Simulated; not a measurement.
A plane-wave DFT run (scalar-relativistic PAW potentials unless the input names others): input and command.

```yaml
crystal:
  lattice:
    - [3.2062346808, 0.0, 0.0]
    - [-1.6031173404, 2.7766806841, 0.0]
    - [0.0, 0.0, 33.6219125844]
  atoms:
    - { symbol: P, position: [0.6666666667, 0.3333333333, 0.2272793165] }
    - { symbol: Mo, position: [0.0, 0.0, 0.2743394613] }
    - { symbol: P, position: [0.6666666667, 0.3333333333, 0.3229031574] }
    - { symbol: Mo, position: [0.0, 0.0, 0.3694613216] }
    - { symbol: P, position: [0.6666666667, 0.3333333333, 0.4190108353] }
    - { symbol: Mo, position: [0.0, 0.0, 0.4625743956] }
basis:
  ecutwfc: 420
kpoints:
  mp_grid: { grid: [12, 12, 1] }
hamiltonian:
  xc: pbesol
scf:
  occupations: { method: gaussian, width: 0.1 }
  max_iter: many
output:
  forces: true
  eigenvalues: true
  stress: true
efield:
  axis: 3
  dipole_correction: true
  ramp_width: 0.04
```

```bash
dft run input.yaml --threads 4 --pin off --max-ram 10240MiB --backend cpu --events-out ev --progress --plain --runs-dir out
```

Task: Will this input run?

Result: The program refuses it, because of a value of the wrong type (scf.max_iter: not typed → "many"). Without that key it is accepted.

Abridged log:
```
Error: YAML parse error: error: line 21 column 13: invalid u64
  --> <input>:21:13
   |
19 | scf:
20 |   occupations: { method: gaussian, width: 0.1 }
21 |   max_iter: many
   |             ^ invalid u64
22 | output:
23 |   forces: true
   |
```